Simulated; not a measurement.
# Infrared modes and screening in RbCdF3 (Pm-3m)

Perturbation theory with PBEsol in a PAW code on the PBEsol cell, ground state and force constants on a 6×6×6 mesh. Spin-unpolarised throughout; all numbers are computed.

Space group Pm-3m (No. 221), cubic; a = 4.411 Å in the conventional setting, 17.17 Å³ an atom. Rb has 12 F at 3.12 Å; Cd has 6 F at 2.21 Å; F has 2 Cd at 2.21 Å and 4 Rb at 3.12 Å.

```cif
data_structure
_symmetry_space_group_name_H-M 'Pm-3m'
_symmetry_Int_Tables_number 221
_cell_length_a 4.4110
_cell_length_b 4.4110
_cell_length_c 4.4110
_cell_angle_alpha 90.000
_cell_angle_beta 90.000
_cell_angle_gamma 90.000
_cell_volume 85.83
loop_
_atom_site_label
_atom_site_type_symbol
_atom_site_symmetry_multiplicity
_atom_site_Wyckoff_symbol
_atom_site_fract_x
_atom_site_fract_y
_atom_site_fract_z
_atom_site_occupancy
Rb1 Rb 1 a 0.00000 0.00000 0.00000 1
Cd1 Cd 1 b 0.50000 0.50000 0.50000 1
F1 F 3 c 0.00000 0.50000 0.50000 1
```

Optical modes without the longitudinal term:
```json
{"ω (cm⁻¹)": "56", "degeneracy": "3", "IR intensity, summed over the level ((D/Å)²/amu)": "3.96"}
{"ω (cm⁻¹)": "79", "degeneracy": "3", "IR intensity, summed over the level ((D/Å)²/amu)": "0.00"}
{"ω (cm⁻¹)": "124", "degeneracy": "3", "IR intensity, summed over the level ((D/Å)²/amu)": "6.42"}
{"ω (cm⁻¹)": "406", "degeneracy": "3", "IR intensity, summed over the level ((D/Å)²/amu)": "12.02"}
```

All optical modes at Γ are real, from 56 to 406 cm⁻¹ without the longitudinal term; this says nothing of other wave vectors. With the long-range field the highest mode reaches 462 cm⁻¹. Of the real levels 3 are infrared active, the strongest at 406 cm⁻¹.

ε∞: 2.48 in all directions. With the ions relaxed, ε⁰ is 17.0 in all directions. Born charges, averaged over directions: Rb +1.24, Cd +2.37, F -1.20 e.

For comparison, on the r2SCAN cell the mean ε∞ is 2.30 with r2SCAN (ground state on 6×6×6; least gap 3.96 eV in its run on 6×6×6 and the special points), 2.44 with PBE (ground state on 6×6×6; least gap 3.23 eV in its run on 6×6×6 and the special points).

Spin-orbit coupling is left out.

Run times: 8 timed runs behind this needed 1.5 to 31 s of wall time each (median 5.2 s), on 4 threads of Arm Neoverse V2. For example: PBE band structure (5 atoms), 1.5 s; r2SCAN single point (5 atoms), 2.4 s; PBE relaxation (5 atoms), 3.4 s; PBEsol relaxation (5 atoms), 4 s; r2SCAN relaxation (5 atoms), 6.3 s; PBEsol phonon run, 31 s. Launch command: `dft run input.yaml --threads 4 --pin off --max-ram 5529MiB --backend cpu --events-out ev --progress --plain --runs-dir out`. Each time covers all that its run computed. The hosts were shared, and the program was a development build.
